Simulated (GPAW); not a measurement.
TiSi:

```
Ti Si
1.0
     3.79895    0.00000    0.00000
     0.00000    1.80670    2.13948
     0.00000   -1.80670    2.13948
Ti Si
1 1
Cartesian
  0.0000 0.0000 0.1919
  1.8995 0.0000 2.3819
```

The cell comes from a database or a generator and needn't be the stable form of this composition.

Base run:

* Program: GPAW 26.7.0
* Functional: revPBE
* Potentials or basis: the program's PAW data sets (release 1.2.1) made for this functional
* Cutoff: 600 eV
* Basis: pw
* k mesh: 7 × 10 × 10
* Occupations: gaussian, width 0.05 eV
* Spin: no spin polarisation

Its results: band gap on the k mesh none (metal or under the smearing width); pressure 2.1 GPa; largest force 0.049 eV/Å.

The run is repeated on the same cell with these changes: functional from revPBE to RPBE; occupations from gaussian, width 0.05 eV to gaussian, width 0.1 eV. What comes out?

Band gap on the k mesh none (metal or under the smearing width); pressure 2.8 GPa; largest force 0.050 eV/Å.

Wall-clock times with 2 atoms in the input: revPBE single point, 35 s; RPBE single point, 35 s. They ran on one thread of Arm Neoverse V1. The times give a sense of scale, and aren't a controlled comparison. The hosts were shared with other jobs.
